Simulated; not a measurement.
## An input for AlP with Se replacing P

```yaml
crystal:
  lattice:
    - [0.0, 8.1765, 8.1765]
    - [8.1765, 0.0, 8.1765]
    - [8.1765, 8.1765, 0.0]
  atoms:
    - { symbol: Al, position: [0.0, 0.0, 0.0] }
    - { symbol: Al, position: [0.0, 0.0, 0.3333333333] }
    - { symbol: Al, position: [0.0, 0.0, 0.6666666667] }
    - { symbol: Al, position: [0.0, 0.3333333333, 0.0] }
    - { symbol: Al, position: [0.0, 0.3333333333, 0.3333333333] }
    - { symbol: Al, position: [0.0, 0.3333333333, 0.6666666667] }
    - { symbol: Al, position: [0.0, 0.6666666667, 0.0] }
    - { symbol: Al, position: [0.0, 0.6666666667, 0.3333333333] }
    - { symbol: Al, position: [0.0, 0.6666666667, 0.6666666667] }
    - { symbol: Al, position: [0.3333333333, 0.0, 0.0] }
    - { symbol: Al, position: [0.3333333333, 0.0, 0.3333333333] }
    - { symbol: Al, position: [0.3333333333, 0.0, 0.6666666667] }
    - { symbol: Al, position: [0.3333333333, 0.3333333333, 0.0] }
    - { symbol: Al, position: [0.3333333333, 0.3333333333, 0.3333333333] }
    - { symbol: Al, position: [0.3333333333, 0.3333333333, 0.6666666667] }
    - { symbol: Al, position: [0.3333333333, 0.6666666667, 0.0] }
    - { symbol: Al, position: [0.3333333333, 0.6666666667, 0.3333333333] }
    - { symbol: Al, position: [0.3333333333, 0.6666666667, 0.6666666667] }
    - { symbol: Al, position: [0.6666666667, 0.0, 0.0] }
    - { symbol: Al, position: [0.6666666667, 0.0, 0.3333333333] }
    - { symbol: Al, position: [0.6666666667, 0.0, 0.6666666667] }
    - { symbol: Al, position: [0.6666666667, 0.3333333333, 0.0] }
    - { symbol: Al, position: [0.6666666667, 0.3333333333, 0.3333333333] }
    - { symbol: Al, position: [0.6666666667, 0.3333333333, 0.6666666667] }
    - { symbol: Al, position: [0.6666666667, 0.6666666667, 0.0] }
    - { symbol: Al, position: [0.6666666667, 0.6666666667, 0.3333333333] }
    - { symbol: Al, position: [0.6666666667, 0.6666666667, 0.6666666667] }
    - { symbol: Se, position: [0.0833333333, 0.0833333333, 0.0833333333] }
    - { symbol: P, position: [0.0833333333, 0.0833333333, 0.4166666667] }
    - { symbol: P, position: [0.0833333333, 0.0833333333, 0.75] }
    - { symbol: P, position: [0.0833333333, 0.4166666667, 0.0833333333] }
    - { symbol: P, position: [0.0833333333, 0.4166666667, 0.4166666667] }
    - { symbol: P, position: [0.0833333333, 0.4166666667, 0.75] }
    - { symbol: P, position: [0.0833333333, 0.75, 0.0833333333] }
    - { symbol: P, position: [0.0833333333, 0.75, 0.4166666667] }
    - { symbol: P, position: [0.0833333333, 0.75, 0.75] }
    - { symbol: P, position: [0.4166666667, 0.0833333333, 0.0833333333] }
    - { symbol: P, position: [0.4166666667, 0.0833333333, 0.4166666667] }
    - { symbol: P, position: [0.4166666667, 0.0833333333, 0.75] }
    - { symbol: P, position: [0.4166666667, 0.4166666667, 0.0833333333] }
    - { symbol: P, position: [0.4166666667, 0.4166666667, 0.4166666667] }
    - { symbol: P, position: [0.4166666667, 0.4166666667, 0.75] }
    - { symbol: P, position: [0.4166666667, 0.75, 0.0833333333] }
    - { symbol: P, position: [0.4166666667, 0.75, 0.4166666667] }
    - { symbol: P, position: [0.4166666667, 0.75, 0.75] }
    - { symbol: P, position: [0.75, 0.0833333333, 0.0833333333] }
    - { symbol: P, position: [0.75, 0.0833333333, 0.4166666667] }
    - { symbol: P, position: [0.75, 0.0833333333, 0.75] }
    - { symbol: P, position: [0.75, 0.4166666667, 0.0833333333] }
    - { symbol: P, position: [0.75, 0.4166666667, 0.4166666667] }
    - { symbol: P, position: [0.75, 0.4166666667, 0.75] }
    - { symbol: P, position: [0.75, 0.75, 0.0833333333] }
    - { symbol: P, position: [0.75, 0.75, 0.4166666667] }
    - { symbol: P, position: [0.75, 0.75, 0.75] }
total_charge: 1
kpoints:
  mp_grid: { grid: [2, 2, 2] }
scf:
  occupations: { method: fermi_dirac, width: 0.01 }
  convergence: { dr2_threshold: 1.0e-05 }
hamiltonian:
  xc: pbe
  pseudopotentials: { kind: nc }
output:
  forces: true
  stress: true
  populations: true
  efg: { quadrupole_moments_barn: { Al: 0.1466 }, contact_densities: true }
```

```sh
dft run input.yaml --threads 1 --pin off --max-ram 3072MiB --backend cpu --events-out ev --progress --plain --runs-dir out
```

Task: What happens when this input is run?

Result: The input was rejected before any iteration. The program says:

```
Error: output.efg without hamiltonian.pseudopotentials.kind: paw|paw_fr|all_electron or hamiltonian.pseudopotentials.kind: all_electron — the all-electron EFG reconstruction needs the PAW one-centre densities; drop the efg request, or set kind: paw (paw_fr under spin-orbit coupling) (under a functional that reads the kinetic-energy density, kind: paw is refused in some combinations and carries risks of its own in the rest: see hamiltonian.xc for the refusals and hamiltonian.pseudopotentials.kind for the risks, both in the input reference; kind: paw is refused beside gw.static_remainder)
```

Against a sound input the change was `scf.convergence.dr2_threshold`: not typed → 1e-05; `hamiltonian.pseudopotentials`: {kind: paw} → {kind: nc}. The message points to `hamiltonian.pseudopotentials`.

With the sound settings the run converges and gives V_zz (10²¹ V/m²) Al1 2.37 (η 0.00), Al3 -0.26 (η 0.44), Al5 -0.14 (η 0.97), Al18 0.023 (η 0.00), P29 1.26 (η 0.13), P32 -0.26 (η 0.00), among others; a site carries the number of its first atom in the input. The defect repeats with the cell of 54 atoms, so it feels its images: sites between two images don't show the values beside a lone defect, and zeros or small values of η there can come from the images' arrangement. A uniform background compensates the cell's charge. The neighbours have not yet relaxed around the defect (largest force 1.9 eV/Å), so a real crystal will differ.
